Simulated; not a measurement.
# MnAlGe (P4/nmm): reference runs

Aim: a first look at MnAlGe with PBEsol, on the cell as given and on a disturbed one.

Everything below comes from runs of the program. Logs are shortened: lines on timing, memory, paths and dates and some standing lists are left out, and cuts for length are marked.

### Step 1. The structure

The structure is tetragonal, space group P4/nmm (No. 129). Conventional cell: a = 3.914 Å, b = 3.914 Å, c = 5.933 Å, α = 90.00°, β = 90.00°, γ = 90.00°. Ge (site symmetry 4mm) has 4 Mn at 2.57 Å and 5 Al at 2.65 to 2.77 Å as nearest neighbours. Mn (site symmetry -4m2) is surrounded by 4 Al at 2.54 Å and 4 Ge at 2.57 Å and 4 Mn at 2.77 Å. Around Al (site symmetry 4mm) lie 4 Mn at 2.54 Å and 5 Ge at 2.65 to 2.77 Å.

### Step 2. Single point, PBEsol, collinear spin, ferromagnetic start

The input, input.yaml:

```yaml
crystal:
  lattice:
    - [3.914, 0.0, 0.0]
    - [0.0, 3.914, 0.0]
    - [0.0, 0.0, 5.933]
  atoms:
    - { symbol: Ge, position: [0.0, 0.5, 0.72] }
    - { symbol: Ge, position: [0.5, 0.0, 0.28] }
    - { symbol: Mn, position: [0.5, 0.5, 0.0], spin: 4.0 }
    - { symbol: Mn, position: [0.0, 0.0, 0.0], spin: 4.0 }
    - { symbol: Al, position: [0.0, 0.5, 0.273] }
    - { symbol: Al, position: [0.5, 0.0, 0.727] }
kpoints:
  mp_grid: { grid: [7, 7, 5] }
scf:
  occupations: { method: fermi_dirac, width: 0.05 }
hamiltonian:
  xc: pbesol
  pseudopotentials: { kind: all_electron, lapw: { basis_error: 0.001 } }
magnetization:
  spin_polarized: true
output:
  forces: true
  stress: true
  eigenvalues: true
  populations: true
```

Potentials or basis: all-electron LAPW, scalar-relativistic.

Command:

```sh
> dft run input.yaml --threads 4 --pin off --max-ram 14336MiB --backend cpu --events-out ev --progress --plain --runs-dir out
```

Standard output:

```text
Warning: RAYON_NUM_THREADS=4 ignored (pool sized by the plan → 4); use --threads N
Ge: projections on atomic orbitals take those of the free atom 1s2 2s2 2p6 3s2 3p6 3d10 4s2 4p2, of charge +0.00 (hamiltonian.pseudopotentials.projection_atoms)
Mn: projections on atomic orbitals take those of the free atom 1s2 2s2 2p6 3s2 3p6 3d5 4s2, of charge +0.00 (hamiltonian.pseudopotentials.projection_atoms)
Al: projections on atomic orbitals take those of the free atom 1s2 2s2 2p6 3s2 3p1, of charge +0.00 (hamiltonian.pseudopotentials.projection_atoms)
LAPW: plane waves up to 8.590 Å⁻¹, error target 1.0e-3 eV per atom; small_component_spin mean_spin; Al in spheres of 1.257 Å, 11 of its electrons in bands, Dirac shells []; Mn in spheres of 1.283 Å, 15 of its electrons in bands, Dirac shells []; Ge in spheres of 1.284 Å, 22 of its electrons in bands, Dirac shells [] (how accurate: hamiltonian.pseudopotentials.lapw.basis_error, Limitations)
Engine: dft, x86_64-unknown-linux-gnu
Pseudopotentials: kind: all_electron
Pseudopotential: Ge, LAPW, valence charge 22, lapw/all_electron/scalar/gaussian/Ge, Koelling and Harmon's equation, gaussian nucleus
Pseudopotential: Mn, LAPW, valence charge 15, lapw/all_electron/scalar/gaussian/Mn, Koelling and Harmon's equation, gaussian nucleus
Pseudopotential: Al, LAPW, valence charge 11, lapw/all_electron/scalar/gaussian/Al, Koelling and Harmon's equation, gaussian nucleus
Functional definition: PBEsol
  exchange = pbesol_x
  correlation = pbesol_c
Crystal: 6 atoms, lattice volume = 90.890 Å³
Basis set: ecut = 281.1140119358796 eV, 953 PW (Γ), exchange–correlation at level 2
Bands: 63, of which v1, the nominal top of the filled ones, is band 48 counted from 1 (47 counted from 0)
Symmetry: 16 space group operations
Space group: P4/nmm (ITA 129), of the structure as read, at distance tolerance 4.5e-5 Å
Magnetic group: BNS 129.411 (UNI 1071), of the structure as read, at distance tolerance 4.5e-5 Å
k-points: 30 of 245
Non-local potential: Ge, projectors of the file, none
Non-local potential: Mn, projectors of the file, none
Non-local potential: Al, projectors of the file, none
Initial density: superposition of atomic densities (chi_scale 0.1, normalization cell)
Starting moments: Σ|m| = 8 μB on 2 of 6 sites
Initial wavefunctions: plane waves of lowest kinetic energy (no species holds an atomic orbital)
Functional: x = pbesol(κ = 0.804, μ = 0.12345679012345678), c = pbesol(β = 0.046)
iter 1 solved again at ethr=7.50e-3 eV; its pass at ethr=1.00e-1 eV (dr2=7.20e0 eV) is discarded
SCF iter   1: F=—  HF=-190338.170361 eV  |F-HF|=—  |Δ(HF+E_count)|=         —  Δρ=5.69e-2 (↑3.38e-2 ↓5.69e-2)  dr2=7.20e0  dr2_m=1.51e0  M=3.818 μB ∫|m|=4.416 μB  β_m=0.30  ethr=7.50e-3  ⟨swp⟩=2.0  Hψ=24491  notcnv=0
Mixer restart at iter 1: flushing history
preconditioner: auto → Kerker (q_TF=auto, 2.753 Å⁻¹)  [metal: Δε(μ)=0.025 eV  Ē_g=16.632 eV  σ=0.050 eV  W_gap=0.12  n_scr=36 (ndim 8)  ℏωp=27.0 eV  f_vac=0.000  D(μ)=4.81/eV (n_scr^D=36)]
spin=Collinear: Kerker preconditioning applied to the charge; magnetization (m = ρ↑ − ρ↓) channel mixes plain (no charge-response kernel on spin).
SCF iter   2: F=—  HF=-190337.753001 eV  |F-HF|=—  |Δ(HF+E_count)|=   4.17e-1  Δρ=4.65e-2 (↑3.03e-2 ↓4.65e-2)  dr2=4.66e0  dr2_m=1.09e0  M=3.302 μB ∫|m|=3.873 μB  β_m=0.47  ethr=7.50e-3  ⟨swp⟩=2.0  Hψ=11156  notcnv=0
SCF iter   3: F=—  HF=-190337.447759 eV  |F-HF|=—  |Δ(HF+E_count)|=   3.05e-1  Δρ=1.67e-2 (↑1.67e-2 ↓1.51e-2)  dr2=4.07e0  dr2_m=1.09e-3  M=2.946 μB ∫|m|=3.459 μB  β_m=0.46  ethr=4.85e-3  ⟨swp⟩=2.3  Hψ=10719  notcnv=0
iter 4 solved again at ethr=1.29e-4 eV; its pass at ethr=4.24e-3 eV (dr2=1.24e-1 eV) is discarded
SCF iter   4: F=—  HF=-190336.216780 eV  |F-HF|=—  |Δ(HF+E_count)|=    1.23e0  Δρ=1.60e-2 (↑1.46e-2 ↓1.60e-2)  dr2=1.24e-1  dr2_m=1.83e-1  M=3.242 μB ∫|m|=3.620 μB  β_m=0.73  ethr=1.29e-4  ⟨swp⟩=2.0  Hψ=18910  notcnv=0
SCF iter   5: F=—  HF=-190336.245399 eV  |F-HF|=—  |Δ(HF+E_count)|=   2.86e-2  Δρ=4.13e-3 (↑3.97e-3 ↓4.13e-3)  dr2=3.82e-1  dr2_m=6.32e-5  M=3.352 μB ∫|m|=3.801 μB  β_m=0.77  ethr=1.29e-4  ⟨swp⟩=2.5  Hψ=11342  notcnv=0
SCF iter   6: F=—  HF=-190336.230344 eV  |F-HF|=—  |Δ(HF+E_count)|=         —  Δρ=6.40e-3 (↑3.70e-3 ↓6.40e-3)  dr2=1.12e-1  dr2_m=1.88e-2  M=3.442 μB ∫|m|=3.938 μB  β_m=0.77  ethr=1.29e-4  ⟨swp⟩=2.0  Hψ=11051  notcnv=0
the basis was enlarged: its passes take 2.3 MiB over the memory plan, 4 of 4 planned eigensolver slots
SCF iter   7: F=—  HF=-190336.171259 eV  |F-HF|=—  |Δ(HF+E_count)|=   5.91e-2  Δρ=2.19e-3 (↑1.73e-3 ↓2.19e-3)  dr2=8.61e-3  dr2_m=2.87e-3  M=3.452 μB ∫|m|=3.942 μB  β_m=0.89  ethr=1.17e-4  ⟨swp⟩=2.0  Hψ=10780  notcnv=0
SCF iter   8: F=—  HF=-190336.168622 eV  |F-HF|=—  |Δ(HF+E_count)|=   2.64e-3  Δρ=3.03e-4 (↑2.93e-4 ↓3.03e-4)  dr2=5.58e-4  dr2_m=9.86e-6  M=3.448 μB ∫|m|=3.931 μB  β_m=0.94  ethr=8.97e-6  ⟨swp⟩=2.0  Hψ=10350  notcnv=0
SCF iter   9: F=—  HF=-190336.168569 eV  |F-HF|=—  |Δ(HF+E_count)|=   5.30e-5  Δρ=1.15e-4 (↑1.12e-4 ↓1.15e-4)  dr2=9.07e-5  dr2_m=9.26e-8  M=3.448 μB ∫|m|=3.930 μB  β_m=0.97  ethr=5.81e-7  ⟨swp⟩=2.0  Hψ=10347  notcnv=0
SCF iter  10: F=—  HF=-190336.168558 eV  |F-HF|=—  |Δ(HF+E_count)|=   1.07e-5  Δρ=5.00e-5 (↑5.00e-5 ↓4.31e-5)  dr2=7.66e-6  dr2_m=8.50e-7  M=3.448 μB ∫|m|=3.931 μB  β_m=0.90  ethr=9.44e-8  ⟨swp⟩=2.0  Hψ=10346  notcnv=0
SCF iter  11: F=—  HF=-190336.168553 eV  |F-HF|=—  |Δ(HF+E_count)|=   5.31e-6  Δρ=1.28e-5 (↑1.28e-5 ↓1.24e-5)  dr2=1.04e-6  dr2_m=6.49e-9  M=3.448 μB ∫|m|=3.930 μB  β_m=0.93  ethr=7.97e-9  ⟨swp⟩=2.0  Hψ=10346  notcnv=0
SCF iter  12: F=—  HF=-190336.168553 eV  |F-HF|=—  |Δ(HF+E_count)|=   6.66e-8  Δρ=5.09e-6 (↑5.07e-6 ↓5.09e-6)  dr2=1.10e-7  dr2_m=1.27e-9  M=3.448 μB ∫|m|=3.930 μB  β_m=0.92  ethr=1.08e-9  ⟨swp⟩=2.0  Hψ=10348  notcnv=0
SCF iter  13: F=—  HF=-190336.168553 eV  |F-HF|=—  |Δ(HF+E_count)|=   5.21e-8  Δρ=1.71e-6 (↑1.69e-6 ↓1.71e-6)  dr2=1.32e-8  dr2_m=2.87e-11  M=3.448 μB ∫|m|=3.930 μB  β_m=0.96  ethr=1.15e-10  ⟨swp⟩=2.0  Hψ=10348  notcnv=0
SCF iter  14: F=-190336.168553 eV  HF=-190336.168553 eV  |F-HF|=5.09e-9  |Δ(HF+E_count)|=   2.76e-9  Δρ=4.73e-7 (↑4.43e-7 ↓4.73e-7)  dr2=1.88e-9  dr2_m=1.12e-12  M=3.448 μB ∫|m|=3.930 μB  ethr=1.38e-11  ⟨swp⟩=2.0  Hψ=10346  notcnv=0
SCF 1 converged in 14 iterations: F = -190336.168553 eV  dr2 = 1.88e-9
SCF converged after 14 iterations
Magnetization: 3.4482 μB (49.7241 up, 46.2759 down)
Absolute magnetization: 3.9301 μB (∫|ρ↑−ρ↓|)
Spin contamination: 0.1130 ħ² per cell (⟨S²⟩ above its minimum at these occupations)
Per-site moments (μB) at R_I (Å): [(-0.05740676601503303, 1.2835587869837883), (-0.05740676601503303, 1.2835587869837883), (1.8027483207137465, 1.2834564333091476), (1.8027483207137465, 1.2834564333091476), (-0.024084565522477952, 1.256879381569958), (-0.024084565522477952, 1.256879381569958)]
Free energy (F): -190336.168553 eV
Harris-Foulkes:  -190336.168553 eV  (|F-HF|=5.09e-9)
Internal energy: -190336.142826 eV  (E = F + TS)
E sigma→0 (E₀):  -190336.155689 eV
Entropy (-TS):   -0.025727 eV (-4.288 meV/atom)
Fermi energy:    13.649426 eV
--- Per-component energies (eV) ---
  E_band       = -3341.406224
  E_kinetic    = 193523.772491
  E_xc         = -8032.223864
  E_electrostatic = -375827.691453  (all electrons and nuclei)
  E_smearing   = -0.025727  (= −TS)
  E_closure    = 0.000000  (closes the sum)
  E_atoms      = -190296.737743  (free atoms, spherical and without spin; not in F)
  Σ components = -190336.168553   (vs F -190336.168553, Δ=0.00e0)
  Basis errors (estimates in eV, not in F): energy 2.4e-4 per atom: plane waves 1.9e-4 (1.0e-4 summed), levels above the bands 2.5e-75, relativity 4.0e-9, radial functions 4.4e-5, core shells 6.4e-9; eigenvalues (radial functions only) 1.4e-6; not estimated: angular momenta, meshes, grids; target (lapw.basis_error) 1.0e-3; muffin-tin radii Al 1.257 Å, Mn 1.283 Å, Ge 1.284 Å
--- Forces (eV/Å), atoms counted from 1 ---
  atom   1  Ge     0.00000000     0.00000000     0.03255717
  atom   2  Ge     0.00000000     0.00000000    -0.03255717
  atom   3  Mn     0.00000000     0.00000000     0.00000000
  atom   4  Mn     0.00000000     0.00000000     0.00000000
  atom   5  Al     0.00000000     0.00000000     0.76167399
  atom   6  Al     0.00000000     0.00000000    -0.76167399
  max |Σ_I F_I| component: 0.00e0 eV/Å
--- Stress (GPa, compression-positive) ---
       -4.788302       0.000000       0.000000
        0.000000      -4.788302       0.000000
        0.000000       0.000000      -7.009140
  P = ⅓ Tr σ = -5.5286 GPa (-55.286 kbar)
--- Band table (eV; the first three rows and the last of 60) ---
  k-point 0 ↑: bands = ["-149.5238", "-149.5238", "-96.8496", "-96.8496", "-96.8496", "-96.8496", "-96.7967", "-96.7967", "-89.2984", "-89.2984", "-66.0993", "-66.0725", "-50.9876", "-50.9876", "-50.9875", "-50.9875", "-50.9567", "-50.9567", "-35.0865", "-35.0865", "-34.9629", "-34.9629", "-34.9190", "-34.8891", "-10.8286", "-10.8241", "-10.8233", "-10.8201", "-10.7863", "-10.7863", "-10.7803", "-10.7803", "-10.7759", "-10.7704", "1.6487", "4.4168", "7.2541", "8.3552", "9.8932", "9.8932", "10.7950", "11.1157", "11.1157", "11.9133", "11.9958", "12.2634", "12.3068", "12.3068", "12.8562", "14.0958", "14.3570", "16.3914", "16.3914", "16.9545", "17.5957", "17.6145", "17.8104", "17.8104", "18.8163", "20.4456", "20.4456", "21.8652", "22.6562"]
  k-point 1 ↑: bands = ["-149.5238", "-149.5238", "-96.8496", "-96.8496", "-96.8496", "-96.8496", "-96.7967", "-96.7967", "-89.2984", "-89.2984", "-66.0993", "-66.0725", "-50.9876", "-50.9876", "-50.9875", "-50.9875", "-50.9568", "-50.9566", "-35.0865", "-35.0865", "-34.9629", "-34.9629", "-34.9190", "-34.8891", "-10.8281", "-10.8239", "-10.8238", "-10.8203", "-10.7864", "-10.7864", "-10.7802", "-10.7802", "-10.7757", "-10.7706", "1.8084", "3.9003", "7.7070", "8.6010", "9.7717", "9.7717", "10.7957", "11.3926", "11.3926", "11.7935", "11.9144", "12.0441", "12.3091", "12.3091", "12.8561", "14.0958", "14.9783", "15.4921", "15.4921", "16.5196", "16.9175", "17.8913", "18.2819", "18.9302", "18.9302", "20.6583", "20.6583", "22.4503", "22.8343"]
  k-point 2 ↑: bands = ["-149.5238", "-149.5238", "-96.8496", "-96.8496", "-96.8496", "-96.8496", "-96.7967", "-96.7967", "-89.2984", "-89.2984", "-66.0993", "-66.0725", "-50.9876", "-50.9876", "-50.9876", "-50.9876", "-50.9568", "-50.9566", "-35.0865", "-35.0865", "-34.9629", "-34.9629", "-34.9190", "-34.8891", "-10.8268", "-10.8251", "-10.8233", "-10.8209", "-10.7865", "-10.7865", "-10.7801", "-10.7801", "-10.7753", "-10.7708", "2.2760", "3.0233", "8.0748", "9.3359", "9.6271", "9.6271", "10.7969", "11.4252", "11.6540", "11.8545", "11.8545", "12.1281", "12.3339", "12.3339", "12.8559", "14.0958", "14.5489", "14.5489", "15.5676", "16.0211", "16.0607", "18.0605", "18.0981", "20.4592", "20.4592", "21.2020", "21.2020", "22.0381", "22.2287"]
  k-point 29 ↓: bands = ["-149.5272", "-149.5272", "-96.8543", "-96.8543", "-96.8543", "-96.8543", "-96.8010", "-96.8010", "-89.3073", "-89.3073", "-64.1957", "-64.1942", "-50.9974", "-50.9974", "-50.9972", "-50.9972", "-50.9695", "-50.9695", "-33.2449", "-33.2382", "-33.0865", "-33.0813", "-33.0798", "-33.0797", "-10.8429", "-10.8428", "-10.8233", "-10.8232", "-10.7973", "-10.7970", "-10.7917", "-10.7914", "-10.7792", "-10.7790", "4.7611", "4.8926", "7.6433", "8.0288", "8.3180", "9.1940", "9.2681", "9.8093", "11.6270", "11.7086", "12.3390", "12.4467", "13.7891", "13.9364", "14.3549", "14.4071", "15.4828", "15.5494", "16.1360", "16.4214", "17.8821", "18.2464", "19.1371", "19.5239", "21.0007", "21.4158", "22.9197", "23.9339", "24.3001"]
--- Löwdin populations: 6 sites ---
  site symbol       q [e]    m [muB]
     0     Ge     32.2528    -0.0910
     1     Ge     32.2528    -0.0910
     2     Mn     24.4868     1.8668
     3     Mn     24.4868     1.8668
     4     Al     13.0690    -0.0534
     5     Al     13.0690    -0.0534
  spilling = 0.002735 (of n_electrons = 140.000000)
```

It took 96 s on 4 threads of AMD EPYC 7R43 (Zen 3), shared host; peak memory 1 GiB.

Results:

* Free energy: -190336.1686 eV
* Pressure: -5.5 GPa
* Largest force: 0.762 eV/Å
* Band gap on the k mesh: none (metal or under the smearing width)
* Net moment: 3.45 μB per cell
* Absolute moment: 3.93 μB per cell
* Site moments: Ge -0.06; Mn +1.80; Al -0.02 μB
* Loewdin charges: Ge -0.25; Mn +0.51; Al -0.07 e

Forces in eV/Å, atoms in the order of the input:
```
Ge   0.000  0.000  0.033
Ge   0.000  0.000 -0.033
Mn   0.000  0.000  0.000
Mn   0.000  0.000  0.000
Al   0.000  0.000  0.762
Al   0.000  0.000 -0.762
```

Stress tensor (GPa, compression positive):
```
-4.79  0.00  0.00
 0.00 -4.79  0.00
 0.00  0.00 -7.01
```

Levels at points of the mesh, in eV from the Fermi level:
Spin up:
| k point | band 47 | band 48 | band 49 | band 50 | band 51 | band 52 | band 53 | band 54 |
| --- | --- | --- | --- | --- | --- | --- | --- | --- |
| (0.00, 0.00, 0.00) | -1.34 | -1.34 | -0.79 | 0.45 | 0.71 | 2.74 | 2.74 | 3.31 |
Spin down:
```csv
k point,band 44,band 45,band 46,band 47,band 48,band 49
"(0.00, 0.00, 0.00)",-1.17,-0.74,-0.73,0.40,0.40,0.68
```

Caveat: the atomic charges don't sum to the cell's charge.

### Step 3. Single point, PBEsol, collinear spin, ferromagnetic start (atoms moved at random, drawn with an rms of 0.05 Å)

The input, input.yaml:

```yaml
crystal:
  lattice:
    - [3.914, 0.0, 0.0]
    - [0.0, 3.914, 0.0]
    - [0.0, 0.0, 5.933]
  atoms:
    - { symbol: Ge, position: [0.004486, 0.504072, 0.730094] }
    - { symbol: Ge, position: [0.501685, 0.001934, 0.278263] }
    - { symbol: Mn, position: [0.49501, 0.506809, 0.001076], spin: 4.0 }
    - { symbol: Mn, position: [-0.003469, -0.016204, 0.004818], spin: 4.0 }
    - { symbol: Al, position: [-0.007129, 0.491657, 0.277729] }
    - { symbol: Al, position: [0.512254, -0.000651, 0.723115] }
kpoints:
  mp_grid: { grid: [7, 7, 5] }
scf:
  occupations: { method: fermi_dirac, width: 0.05 }
hamiltonian:
  xc: pbesol
  pseudopotentials: { kind: all_electron, lapw: { basis_error: 0.001 } }
magnetization:
  spin_polarized: true
output:
  forces: true
  stress: true
  eigenvalues: true
  populations: true
```

Potentials or basis: all-electron LAPW, scalar-relativistic.

Command:

```sh
> dft run input.yaml --threads 4 --pin off --max-ram 14336MiB --backend cpu --events-out ev --progress --plain --runs-dir out
```

Run time: 10 min. Hardware: 4 threads of AMD EPYC 7R43 (Zen 3), shared host; peak memory 2.6 GiB.

Results (log left out):

```yaml
Free_energy: -190336.1601 eV
Pressure: -5.3 GPa
Largest_force: 0.808 eV/Å
Band_gap_on_the_k_mesh: none (metal or under the smearing width)
Net_moment: 3.41 μB per cell
Absolute_moment: 3.85 μB per cell
Site_moments: Ge -0.05; Mn +1.76, +1.75; Al -0.02 μB
Loewdin_charges: Ge -0.27, -0.26; Mn +0.51; Al -0.06, -0.05 e
```

Forces in eV/Å, atoms in the order of the input:
```
Ge  -0.038 -0.347 -0.346
Ge  -0.178 -0.054  0.110
Mn   0.090 -0.296  0.126
Mn   0.232  0.516 -0.116
Al   0.142  0.007  0.796
Al  -0.248  0.175 -0.569
```

Stress tensor (GPa, compression positive):
```
-4.65  0.01  0.48
 0.01 -4.41  0.27
 0.48  0.27 -6.92
```

Levels at points of the mesh, in eV from the Fermi level:
Spin up:
```tsv
k point	band 48	band 49	band 50	band 51	band 52	band 53
(0.00, 0.00, 0.00)	-1.27	-0.74	0.47	0.74	2.78	2.79
```
Spin down:
```
           k point  band 42  band 43  band 44  band 45  band 46  band 47  band 48  band 49  band 50  band 51
(0.00, 0.00, 0.00)    -2.50    -1.98    -1.07    -0.71    -0.69     0.29     0.42     0.81     1.49     1.61
```

Caveat: the atomic charges don't sum to the cell's charge.
